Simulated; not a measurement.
**SrFeO₂: settings compared**

Input:

```yaml
crystal:
  lattice:
    - [3.94768257, 0.0, 0.0]
    - [0.0, 3.94768257, 0.0]
    - [0.0, 0.0, 3.4370349]
  atoms:
    - { symbol: Sr, position: [0.5, 0.5, 0.5] }
    - { symbol: Fe, position: [0.0, 0.0, 0.0] }
    - { symbol: O, position: [0.5, 0.0, 0.0] }
    - { symbol: O, position: [0.0, 0.5, 0.0] }
  symmetry: { tolerance: 0.0003 }
kpoints:
  mp_grid: { grid: [5, 5, 5], shift: [0, 0, 0] }
magnetization:
  spin_polarized: false
scf:
  occupations: { method: fermi_dirac, width: 0.0911 }
hamiltonian:
  pseudopotentials: { kind: paw }
  xc: r2scan
basis:
  ecutwfc: 500
output:
  forces: true
  stress: true
  eigenvalues: true
```

Launch command:

```bash
dft run input.yaml --threads 1 --pin off --max-ram 2560MiB --backend cpu --events-out ev --progress --plain --runs-dir out
```

Origin of the cell: a database entry, scaled a little.

Output of this run (shortened):

```
Pseudopotentials: kind: paw
Pseudopotential: Sr, paw, valence charge 10, recommended cutoff 500 eV (meta_gga), Sr.paw
Pseudopotential: Fe, paw, valence charge 16, recommended cutoff 500 eV (meta_gga), Fe.paw
Pseudopotential: O, paw, valence charge 6, recommended cutoff 500 eV (meta_gga), O.paw
Functional definition: r2SCAN
  exchange = r2scan_x(k0 = k0, k1 = k1, a1 = a1)
  correlation = r2scan_c
Crystal: 4 atoms, lattice volume = 53.563 Å³
Basis set: ecut = 500 eV, 1357 PW (Γ), exchange–correlation on 120×120×108 points (64 copies of the dense FFT grid, shifted against one another)
Bands: 23, of which v1, the nominal top of the filled ones, is band 19 counted from 1 (18 counted from 0)
Symmetry: 16 space group operations
[… 11 lines left out …]
Initial density: superposition of atomic densities (neutral atoms: chi_scale 0, normalization atom), corrected by the library's trained network
Functional: x = r2scan, c = r2scan; τ floored in thin density (d = 2e-4 eV/Å³)
SCF iter   1: F=—  HF=-9179.912258 eV  Δρ=1.78e-2  dr2=6.00e-2  dr2_τ=1.45e-1
SCF iter   2: F=—  HF=-9180.098988 eV  Δρ=1.47e-2  dr2=4.37e-2  dr2_τ=2.27e-3
SCF iter   3: F=—  HF=-9180.105705 eV  Δρ=9.97e-3  dr2=3.42e-2  dr2_τ=7.80e-4
SCF iter   4: F=—  HF=-9180.102837 eV  Δρ=5.18e-3  dr2=5.49e-3  dr2_τ=4.49e-4
SCF iter   5: F=—  HF=-9180.102384 eV  Δρ=1.71e-3  dr2=6.33e-4  dr2_τ=3.83e-5
SCF iter   6: F=—  HF=-9180.102529 eV  Δρ=5.39e-4  dr2=1.13e-4  dr2_τ=4.96e-6
SCF iter   7: F=—  HF=-9180.102537 eV  Δρ=1.48e-4  dr2=1.04e-5  dr2_τ=2.18e-7
SCF iter   8: F=—  HF=-9180.102526 eV  Δρ=1.30e-4  dr2=7.21e-6  dr2_τ=2.38e-7
SCF iter   9: F=—  HF=-9180.102525 eV  Δρ=3.47e-5  dr2=5.18e-7  dr2_τ=2.75e-8
SCF iter  10: F=—  HF=-9180.102525 eV  Δρ=2.71e-5  dr2=2.67e-7  dr2_τ=4.22e-9
SCF iter  11: F=-9180.102525 eV  HF=-9180.102525 eV  Δρ=3.02e-6  dr2=4.20e-9  dr2_τ=1.62e-10
SCF 1 converged in 11 iterations: F = -9180.102525 eV  dr2 = 4.20e-9
SCF converged after 11 iterations
Free energy (F): -9180.102525 eV
Harris-Foulkes:  -9180.102525 eV  (|F-HF|=2.12e-9)
Internal energy: -9179.975780 eV  (E = F + TS)
E sigma→0 (E₀):  -9180.039152 eV
Entropy (-TS):   -0.126745 eV (-31.686 meV/atom)
Fermi energy:    10.805975 eV
--- Per-component energies (eV) ---
  E_band       = -399.383455
  E_kinetic    = 945.185753
  E_local      = -4093.055306  (includes V_loc(G=0)·N_el)
  E_nonlocal   = 520.013421
  E_hartree    = 1591.246952
  E_xc         = -422.907112
  E_vxc        = -555.439901  (∫ρ·V_xc dr)
  E_paw        = -4412.123841  (= ΣΔE_a)
  E_vpaw       = -433.201088  (= ΣTr[D̂ρ^β])
  E_aug_tail   = 0.002301  (compensation charges beyond the density's cutoff)
  E_vtau       = 34.614782  (kinetic-family band-sum trace: ∫τ·v_τ [+ j·A + Jᵃ·Aᵃ] dr)
  E_ewald      = -3307.838554
  E_core_change = -0.499393  (= ΣΔE_core)
  E_smearing   = -0.126745  (= −TS)
  Σ components = -9180.102525   (vs F -9180.102525, Δ=0.00e0)
--- Forces (eV/Å), atoms counted from 1 ---
  atom   1  Sr    -0.000000     0.000000     0.000000
  atom   2  Fe    -0.000000    -0.000000     0.000000
  atom   3  O      0.000000    -0.000000     0.000000
  atom   4  O      0.000000     0.000000     0.000000
  max |Σ_I F_I| component: 0.0 eV/Å
--- Stress (GPa, compression-positive) ---
      -16.447256       0.000000       0.000000
        0.000000     -16.447256       0.000000
        0.000000       0.000000       0.197500
  P = ⅓ Tr σ = -10.8990 GPa (-108.990 kbar)
```

The same input was run again with these changes:

1. `basis.ecutwfc` 500 → "450 eV"; `scf.occupations.method` fermi_dirac → gaussian; `scf.occupations.width` 0.0911 → 0.1; `hamiltonian.dispersion` default → d4
2. `hamiltonian.hubbard` default → { sites: [{ species: Fe, l: d, u_eff: 2.0 }], double_counting: fll }; `accuracy` default → medium
3. `crystal.symmetry` { tolerance: 0.0003 } → { detect: false }

```
 run        end  SCF iterations  P (GPa)  max force component (eV/Å)  moment (μB)  ΔE(σ→0) (meV/atom)
base  converged              11   -10.90                       0.000            –                   0
   1  converged              11   -11.97                       0.000            –                   –
   2  converged              13    -8.75                       0.000            –                   –
   3  converged              11   -10.90                       0.000            –                0.00
```

Energies are compared only where functional, datasets, charge and starting cell are the same.

Caveats of the base run: no spin polarisation, so a magnetic state may lie lower; the k mesh is coarse if the cell is a metal.

Run 1: the cutoff lies below the datasets' advice.

Time of the base run: 3.4 s on 1 thread of Intel(R) Xeon(R) Platinum 8488C (Sapphire Rapids), with other jobs on the host, peak memory 0.5 GiB, from the program's own first density.
